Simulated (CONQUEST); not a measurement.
Cu2O (Cuprite):

```
Cu O
1.0
     4.26000    0.00000    0.00000
     0.00000    4.26000    0.00000
     0.00000    0.00000    4.26000
Cu O
4 2
Direct
  0.75000 0.25000 0.25000
  0.25000 0.75000 0.25000
  0.75000 0.75000 0.75000
  0.25000 0.25000 0.75000
  0.50000 0.50000 0.50000
  0.00000 0.00000 0.00000
```

```yaml
Program: CONQUEST 1.3
Task: single point
Functional: PBE
Potentials_or_basis: PseudoDojo NC PBE, SZP, grid cutoff 150 Ha
k_mesh: 5 × 5 × 5
Occupations: fermi-dirac, width 0.05 eV
Spin: no spin polarisation
```

On this cell: pressure 6.5 GPa; largest force zero by symmetry; band gap on the k mesh 0.99 eV, direct.

The same run follows on a disturbed copy (atoms moved at random, drawn with an rms of 0.05 Å):

```
CELL_PARAMETERS angstrom
4.26000 0.00000 0.00000
0.00000 4.26000 0.00000
0.00000 0.00000 4.26000
ATOMIC_POSITIONS crystal
Cu 0.74106 0.23844 0.25084
Cu 0.23665 0.74585 0.25011
Cu 0.75575 0.75453 0.75562
Cu 0.24860 0.25484 0.74473
O 0.50465 0.50802 0.50324
O 0.99968 0.00252 0.00127
```

Q: What does the disturbed cell give?

A: The energy moves by +5.1 meV/atom; pressure 6.7 GPa; largest force 0.648 eV/Å; band gap on the k mesh 0.98 eV, direct.

Forces in eV/Å, atoms in the order of the input:
```
Cu  -0.237  0.412  0.308
Cu   0.462 -0.286  0.353
Cu  -0.300 -0.278 -0.319
Cu  -0.072 -0.068  0.150
O   -0.120 -0.116 -0.326
O    0.287  0.360 -0.155
```

Stress tensor (GPa, compression positive):
```
6.71 0.33 0.83
0.33 6.75 0.72
0.83 0.72 6.73
```

Caveats: the atomic basis is small; an odd mesh through Γ misses points on the zone boundary, where band edges often lie; the basis of atomic orbitals isn't converged, which shifts pressures, moduli and gaps.

Cost: of two timed runs behind this (PBE single point), the shorter took 35 s of wall time and the longer 77 s, on one thread of Intel Xeon 6975P-C (Granite Rapids) or Intel Xeon Platinum 8259CL (Skylake/Cascade Lake). Launch command: `Conquest`. The hosts were shared with other jobs.
